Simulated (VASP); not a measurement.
# CaPd: single point with PBE

The system is CaPd.

```
CELL_PARAMETERS angstrom
3.64065 0.00000 0.00000
0.00000 3.64065 0.00000
0.00000 0.00000 3.64065
ATOMIC_POSITIONS crystal
Ca 0.00000 0.00000 0.00000
Pd 0.50000 0.50000 0.50000
```

The cell comes from a database or a generator and needn't be the stable form of this composition.

| Property | Result |
| --- | --- |
| Program | VASP 6.6.1 |
| Task | single point |
| Functional | PBE |
| Potentials or basis | VASP PAW PBE potentials, release 64 (Ca_sv, Pd) |
| Cutoff | 520 eV |
| k mesh | 4 × 4 × 4 |
| Occupations | gaussian, width 0.1 eV |
| Spin | no spin polarisation |
| Dipole correction | no |
| Further INCAR settings | ALGO = Fast; EDIFF = 1e-06; NBANDS = 17 |

The pressure is -2.7 GPa. The band gap on the k mesh is none (metal or under the smearing width).

Levels at points of the mesh, in eV from the Fermi level:
```csv
k point,band 8,band 9,band 10,band 11,band 12,band 13
"(0.00, 0.00, 0.00)",-1.53,-1.53,-1.53,3.00,3.00,5.44
"(0.50, 0.00, 0.00)",-1.75,-1.41,-1.33,-0.20,2.43,3.50
"(0.50, 0.50, 0.00)",-1.97,-1.04,0.38,1.47,1.47,3.26
"(0.50, 0.50, 0.50)",-1.02,-1.02,0.78,0.78,0.78,4.26
```

Wall time 8.2 s on 1 thread of Intel(R) Xeon(R) 6975P-C (Granite Rapids), with other jobs on the host, peak memory 0.14 GiB.

Caveat: the k mesh is coarse (spacing up to 0.43 Å⁻¹), so the values aren't converged.
